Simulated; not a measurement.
Crystal: LiO.

```xyz
2
Lattice="2.6716 0.0000 0.0000 0.0000 2.6716 0.0000 0.0000 0.0000 2.1319" Properties=species:S:1:pos:R:3 pbc="T T T"
O     1.3358    1.3358    1.0659
Li    0.0000    0.0000    0.0000
```

The cell comes from a database or a generator and needn't be the stable form of this composition.

Base run:

```yaml
Program: an electronic-structure code
Functional: PBEsol
Potentials_or_basis: all-electron LAPW, scalar-relativistic
Cutoff: 300 eV (chosen from the basis error)
Basis_error_allowed: 0.001 eV/atom
k_mesh: 10 × 10 × 12
Occupations: fermi-dirac, width 0.05 eV
Spin: no spin polarisation
```

Its results: pressure -5.7 GPa.

The run is repeated on the same cell with these changes: functional from PBEsol to LDA. What comes out?

Pressure -10.9 GPa.

LDA binds more tightly than PBEsol, so the same cell stands under less pressure.

Caveats: an odd number of electrons without spin polarisation forces a metal; a magnetic or distorted state may lie lower.

Wall times with 2 atoms in the input: LDA band structure, 7.5 s; PBEsol band structure, 8 s. They ran on one thread of Arm Neoverse V2. The times give a sense of scale, and aren't a controlled comparison. The hosts were shared with other jobs. The program was a development build.
